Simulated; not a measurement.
## Cost of a DFT run on SrH₄O₃

```yaml
crystal:
  lattice:
    - [3.6640731325, 0.0, 0.0]
    - [0.0, 6.62147852, 0.0]
    - [-0.0025583312, 0.0, 6.1227433003]
  atoms:
    - { symbol: Sr, position: [0.99911422, 0.7509789, 0.37013798] }
    - { symbol: Sr, position: [0.00088578, 0.2509789, 0.62986202] }
    - { symbol: H, position: [0.78811261, 0.8275833, 0.87852002] }
    - { symbol: H, position: [0.20709875, 0.82872182, 0.87861444] }
    - { symbol: H, position: [0.21188739, 0.3275833, 0.12147998] }
    - { symbol: H, position: [0.79290125, 0.32872182, 0.12138556] }
    - { symbol: H, position: [0.49462809, 0.59757623, 0.0308269] }
    - { symbol: H, position: [0.50537191, 0.09757623, 0.9691731] }
    - { symbol: H, position: [0.5013024, 0.60170518, 0.70515824] }
    - { symbol: H, position: [0.4986976, 0.10170518, 0.29484176] }
    - { symbol: O, position: [0.99735967, 0.87591654, 0.78620928] }
    - { symbol: O, position: [0.00264033, 0.37591654, 0.21379072] }
    - { symbol: O, position: [0.4983229, 0.74177682, 0.05676696] }
    - { symbol: O, position: [0.5016771, 0.24177682, 0.94323304] }
    - { symbol: O, position: [0.49991952, 0.53534321, 0.56429162] }
    - { symbol: O, position: [0.50008048, 0.03534321, 0.43570838] }
kpoints:
  mp_grid: { grid: [7, 4, 4] }
scf:
  occupations: { method: fermi_dirac, width: 0.02 }
hamiltonian:
  xc: pbe
  pseudopotentials: { kind: paw_fr }
output:
  forces: true
  stress: true
  populations: true
  efg:
    quadrupole_moments_barn: { Sr: 0.305, H: 0.00285783, O: -0.02558 }
    contact_densities: true
magnetization:
  noncollinear: true
  spin_orbit: true
```

```sh
dft run input.yaml --threads 1 --pin off --max-ram 2560MiB --backend cpu --events-out ev --progress --plain --runs-dir out
```

It runs on 1 thread of Arm Neoverse V1 (aarch64; 8 cores open to the job, memory cap 2.5 GiB, no GPU), a shared host with a load of 0.4 a core.

Task: Estimate the wall time and the peak memory.

Result: About 6 min of wall time (6 min of CPU time) and 1.3 GiB. The run holds 64 valence electrons in 96 bands, about 2883 plane waves a k-point and 45 irreducible k-points, and took 11 SCF iterations. Times on a shared host vary by tens of per cent.
